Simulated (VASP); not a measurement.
The system is HgS.

```
CELL_PARAMETERS angstrom
0.00000 2.92585 2.92585
2.92585 0.00000 2.92585
2.92585 2.92585 0.00000
ATOMIC_POSITIONS crystal
Hg 0.00000 0.00000 0.00000
S 0.75000 0.75000 0.75000
```

Measurements of this composition are mostly on another form, of space group No. 152.

| Item | Value |
| --- | --- |
| Program | VASP 6.6.1 |
| Task | relaxation of cell and atoms |
| Functional | optPBE-vdW |
| Potentials or basis | VASP PAW PBE potentials, release 64 (Hg, S) |
| Cutoff | 600 eV |
| k mesh | 8 × 8 × 8 |
| Occupations | fermi-dirac, width 0.05 eV |
| Spin | no spin polarisation |

At the start: pressure 5.6 GPa; volume 25.05 Å³/atom.

Where does the relaxation end?

Over 3 steps the energy falls by 38.6 meV/atom and the volume is 27.44 Å³/atom (+9.5 %); space group F-43m (No. 216, to 0.05 Å).

Step by step:
```csv
step,energy change (eV),largest force (eV/Å),pressure (GPa),volume (Å³)
1,0.0000,0.0000,5.65,50.09
2,-0.0681,0.0000,-1.50,56.77
3,-0.0773,0.0000,0.03,54.88
```

Final structure:
```
Hg S
1.0
     0.00000    3.01616    3.01616
     3.01616    0.00000    3.01616
     3.01616    3.01616    0.00000
Hg S
1 1
Direct
  0.00000 0.00000 0.00000
  0.75000 0.75000 0.75000
```

Caveat: the PAW data sets were made with another functional, which shifts forces and pressure a little.

The optPBE-vdW cell relaxation behind this (2 atoms in its input) took 3.3 min (wall time) on one MPI rank of Intel Xeon 6975P-C (Granite Rapids). The command was `mpirun -np 1 vasp_std > vasp.out`. The host was shared with other jobs.
